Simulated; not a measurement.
# Al2O3: the band gap up the ladder of functionals

An exercise on one series of results from a longer session: the logs are not shown, and one member is left open.

Program: an electronic-structure code. PAW datasets, plane waves. (Simulation; spin polarisation is off.)

## The structure to begin with

The cell was relaxed beforehand with r2SCAN.

It is orthorhombic, Cmc2_1 (No. 36); a = 9.669 Å, b = 5.510 Å, c = 4.929 Å in the conventional setting, 13.13 Å³ an atom. Near Al stand 4 O at 1.68–1.80 Å; near O stand 2 Al at 1.68 Å; near O stand 3 Al at 1.79–1.80 Å.

The structure in full:

```xyz
10
Lattice="4.8347 -2.7548 0.0000 4.8347 2.7548 0.0000 0.0000 0.0000 4.9292" Properties=species:S:1:pos:R:3 pbc="T T T"
Al    8.0444   -0.8856    4.5925
Al    1.6250   -0.8856    4.5925
Al    8.0444    0.8856    2.1279
Al    1.6250    0.8856    2.1279
O     4.8347   -1.5466    2.4115
O     7.5319   -0.6603    2.8961
O     2.1375   -0.6603    2.8961
O     7.5319    0.6603    0.4316
O     2.1375    0.6603    0.4316
O     4.8347    1.5466    4.8761
```

The first run:

Contents of input.yaml:

```yaml
crystal:
  lattice:
    - [4.8346667137, -2.7548103757, 0.0]
    - [4.8346667137, 2.7548103757, 0.0]
    - [0.0, 0.0, 4.9291554947]
  atoms:
    - { symbol: Al, position: [0.9926842211, 0.6712074461, 0.9316965541] }
    - { symbol: Al, position: [0.3287925539, 0.0073157789, 0.9316965541] }
    - { symbol: Al, position: [0.6712074461, 0.9926842211, 0.4316965541] }
    - { symbol: Al, position: [0.0073157789, 0.3287925539, 0.4316965541] }
    - { symbol: O, position: [0.7807059108, 0.2192940892, 0.4892400336] }
    - { symbol: O, position: [0.8987829802, 0.6591068534, 0.5875534291] }
    - { symbol: O, position: [0.3408931466, 0.1012170198, 0.5875534291] }
    - { symbol: O, position: [0.6591068534, 0.8987829802, 0.0875534291] }
    - { symbol: O, position: [0.1012170198, 0.3408931466, 0.0875534291] }
    - { symbol: O, position: [0.2192940892, 0.7807059108, 0.9892400336] }
kpoints:
  mp_grid: { grid: [6, 6, 6] }
  band_path:
    path:
      - [[0.0, 0.0, 0.0], [0.5, 0.5, 0.0], [0.3311690284174, 0.6688309715826, 0.0]]
      - [[-0.3311690284174, 0.3311690284174, 0.0], [0.0, 0.0, 0.0], [0.0, 0.0, 0.5], [-0.3311690284174, 0.3311690284174, 0.5]]
      - [[0.3311690284174, 0.6688309715826, 0.5], [0.5, 0.5, 0.5], [0.5, 0.5, 0.0]]
      - [[0.0, 0.0, 0.0], [-1.2100552262e-17, 0.5, 0.0], [-1.2100552262e-17, 0.5, 0.5], [0.0, 0.0, 0.5], [0.5, 0.5, 0.5]]
    npoints: 10
hamiltonian:
  xc: pbe
scf:
  occupations: { method: fermi_dirac, width: 0.02 }
  n_extra_bands: 6
output:
  forces: true
  stress: true
  eigenvalues: true
  write_density: true
  write_potential: true
  elf: true
  volumetric_format: npy
```

The run is started by

```bash
> dft run input.yaml --threads 4 --pin off --max-ram 6451MiB --backend cpu --events-out ev --progress --plain --runs-dir out
```

Among the steps run: Band structure with PBE; Single point with r2SCAN; HSE06; PBE0 at the same geometry.

One table of the session follows, with a row left open; its other results are not shown here.

| level | gap (eV) |
| --- | --- |
| PBE | 4.35 |
| r2SCAN | ? |
| HSE06 | 6.06 |
| PBE0 | 6.82 |

Estimate the missing values for r2SCAN.

**Answer.** gap (eV): 4.97. In the column «gap (eV)» it lies between PBE (4.35) and HSE06 (6.06).

Against HSE06, PBE is short by 1.71 eV, at 72 % of it, and r2SCAN 82 %. PBE0 lies 0.75 eV above HSE06, which differs from it by screening the long-range exchange.

To keep in mind: Warnings in the runs' records: stress scf threshold loose, stress exchange threshold loose.

Wall times with 10 atoms in the input: PBE band structure, 13 s; r2SCAN single point, 14 s; PBE0 single point, 5.1 min; HSE06 single point, 5.6 min. They ran on 4 threads of Arm Neoverse V1. Each time covers all that its run computed. The hosts were shared, and the program was a development build.
